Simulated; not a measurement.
Space group Cmcm (No. 63). a = 4.055 Å, b = 11.345 Å, c = 4.061 Å, α = 90.00°, β = 90.00°, γ = 90.00°
| atom | site | symmetry | x | y | z |
| --- | --- | --- | --- | --- | --- |
| Sn | 4c | m2m | 0.5000 | 0.6232 | 0.2500 |
| S | 4c | m2m | 0.5000 | 0.8522 | 0.2500 |

Equation of state of this SnS structure (not necessarily the ground state), with shape and atoms relaxed at each volume where symmetry leaves them free. These are results of DFT PBE+D3(BJ), scalar-relativistic, plane waves, PAW, not measurements.

Plane waves to 420 eV, a k mesh through Γ of 10×10×10 on the computed 4-atom cell and Gaussian smearing (0.02 eV); no spin polarisation.

```
V (Å³/atom) E − E(largest V) (meV/atom) P (GPa) gap on mesh (eV)
     20.552                        37.60     7.89              0.00
     21.253                         9.00     5.26              0.00
     21.954                        -9.20     3.13              0.00
     22.654                       -18.94     1.39              0.06
     23.355                       -21.87     0.01              0.18
     24.056                       -19.41    -1.07              0.28
     24.756                       -12.90    -1.87              0.36
     25.690                         0.00    -2.50              0.45
```

Problem. Fit a third-order Birch–Murnaghan equation to E(V).

Solution. V0 = 23.37 Å³/atom, B0 = 40 GPa, B0' = 7.3.

This form isn't the usual stable structure of the compound, though it has been observed.

Wall time of the runs with 4 atoms in the input, where recorded: PBE+D3(BJ) cell relaxation, 61 s; PBE+D3(BJ) fixed-volume relaxation (7 runs), 1.8 to 2.7 min each. They ran on one thread of Arm Neoverse V1. Launch command: `dft run input.yaml --threads 1 --pin off --max-ram 2560MiB --backend cpu --events-out ev --progress --plain --runs-dir out`. Each time covers all that its run computed. The hosts were shared, and the program was a development build.
